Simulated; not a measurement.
Input and command of a calculation (plane waves; scalar-relativistic PAW potentials unless the input names others):

```yaml
crystal:
  lattice:
    - [-2.20098446, 2.20098446, 5.14075181]
    - [2.20098446, -2.20098446, 5.14075181]
    - [2.20098446, 2.20098446, -5.14075181]
  atoms:
    - { symbol: Sr, position: [0.0, 0.0, 0.0] }
    - { symbol: Ge, position: [0.62971105, 0.62971105, 0.0] }
    - { symbol: Ge, position: [0.37028895, 0.37028895, 0.0] }
    - { symbol: Pd, position: [0.25, 0.75, 0.5] }
    - { symbol: Pd, position: [0.75, 0.25, 0.5] }
basis:
  ecutwfc: 420
kpoints:
  mp_grid: { grid: [12, 12, 12] }
hamiltonian:
  xc: pbe
scf:
  occupations: { method: fermi_dirac, width: 0.3 }
  n_extra_bands: 0
  max_iter: 75
output:
  forces: true
  eigenvalues: true
  stress: true
relax:
  adjacent_minimum: "off"
  f_tol: 0.01
  max_steps: 40
```

```bash
dft run input.yaml --threads 1 --pin off --max-ram 2560MiB --backend cpu --events-out ev --progress --plain --runs-dir out
```

Task: Will this input run?

Result: The program refuses it, because of too few bands (scf.n_extra_bands: not typed → 0). Also changed, but not at fault: scf.occupations: {"method": "gaussian", "width": 0.1} → {"method": "fermi_dirac", "width": 0.3}. With the sound run's settings it is accepted.

Abridged log:
```
Error: inconsistent input (scf.n_extra_bands, scf.occupations.method): n_bands = 37 leaves no empty band above the 37 bands per channel that the deck's 74 electrons occupy, and the occupations search for the Fermi level (a smearing at a finite width, or tetrahedra): a level found among occupied bands alone can fill a metal as an insulator; raise scf.n_extra_bands until at least 38 bands are solved (omitted, it auto-derives to 48) (see scf.n_extra_bands in the input reference)
```